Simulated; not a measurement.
Method: DFT PBE, scalar-relativistic, plane waves, PAW. Settings: cutoff 420 eV, Γ-centred meshes spaced at most about 0.3 Å⁻¹, and about 0.25 Å⁻¹ or finer for metals (2π included), Gaussian smearing. No spin polarisation.

These are static total energies at zero pressure.

Compare these two cells of BiBr3, each relaxed at this level.

A. Space group P4/mbm (No. 127), tetragonal, a = 7.276 Å, c = 4.707 Å. Around Bi lie 4 Br at 2.92 Å and 4 Br at 3.64 Å; Br on a site of symmetry m2m is surrounded by 2 Bi at 2.92 Å and 5 Br at 3.45–3.59 Å; Br on a site of symmetry 4/m has 8 Br at 3.59 Å and 4 Bi at 3.64 Å.

B. Space group Fm-3m (No. 225), cubic, a = 7.514 Å. Around Bi lie 8 Br at 3.25 Å and 6 Br at 3.76 Å; Br on a site of symmetry m-3m is surrounded by 8 Br at 3.25 Å and 6 Bi at 3.76 Å; Br on a site of symmetry -43m has 4 Bi at 3.25 Å, 4 Br at 3.25 Å and 6 Br at 3.76 Å.

Task: Which form is favoured at zero pressure, and by what margin per atom?

Result: A is lower, by 110 meV/atom. A has space group P4/mbm (No. 127), 31.2 Å³/atom and no gap on its mesh; B has the BiF3 (D0_3) type, space group Fm-3m (No. 225), 26.5 Å³/atom and a gap of 0.40 eV. Counting Br atoms around Bi (those within 1.25 times the shortest such distance or 1.15 times the sum of covalent radii; a plus sign parts nearer from farther groups; the shortest distance is added where it is long for a bond), A has Bi 4+4 and B has Bi 8+6 from 3.3 Å. Both come from invented guesses. The lowest form computed isn't among them: it has space group C2/m (No. 12), 43.4 Å³/atom, is reached from a cell as deposited in COD and lies 0.47 eV/atom below the best shown.

Weakly bound directions are ill-defined at this level, which has no dispersion term (P4/mbm), and this can change margins and order among such cells. Spin–orbit coupling, which can matter for Bi, is left out. Kohn–Sham gaps at this level usually fall short of measured ones. The missing spin–orbit coupling can work the other way here. The zero gap of P4/mbm may come from the functional, which often closes small gaps. Cells relaxed within their symmetry can be saddle points. Some structure types and database cells were kept out of the candidates from the start, so a known form may be missing.
